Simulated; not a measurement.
# Sn: equation of state with LDA

The system is Sn.

```
CELL_PARAMETERS angstrom
-2.02919 2.02919 1.66076
2.02919 -2.02919 1.66076
2.02919 2.02919 -1.66076
ATOMIC_POSITIONS crystal
Sn 0.00000 0.00000 0.00000
```

This isn't the form of Sn at room conditions, which is tetragonal (white tin).

```yaml
Program: an electronic-structure code
Task: equation of state
Functional: LDA
Potentials_or_basis: built-in PAW
Cutoff: 420 eV
Density_cutoff: 1680 eV
k_mesh: 10 × 10 × 10
Occupations: fermi-dirac, width 0.05 eV
Spin: no spin polarisation
```

| Item | Value |
| --- | --- |
| Equilibrium volume | 25.65 Å³/atom (rough: see the caveat) |
| Bulk modulus at fixed shape and positions | 58 GPa (rough) |

Energy against volume, from the lowest point:
```tsv
volume (Å³/atom)	energy (meV/atom)
25.712	0.00
26.259	2.50
26.806	8.68
27.353	18.09
27.901	30.38
28.448	45.17
28.995	62.18
```

All runs of the series together: 11 s on 2 threads of AMD EPYC 7R43 64-Core Processor (Zen 3), with other jobs on the host.

Caveat: the minimum lies near or beyond the end of the volumes run; the cell was scaled at fixed shape and fractional positions, which overstates the stiffness of a crystal with free parameters, most of all of layers and chains.
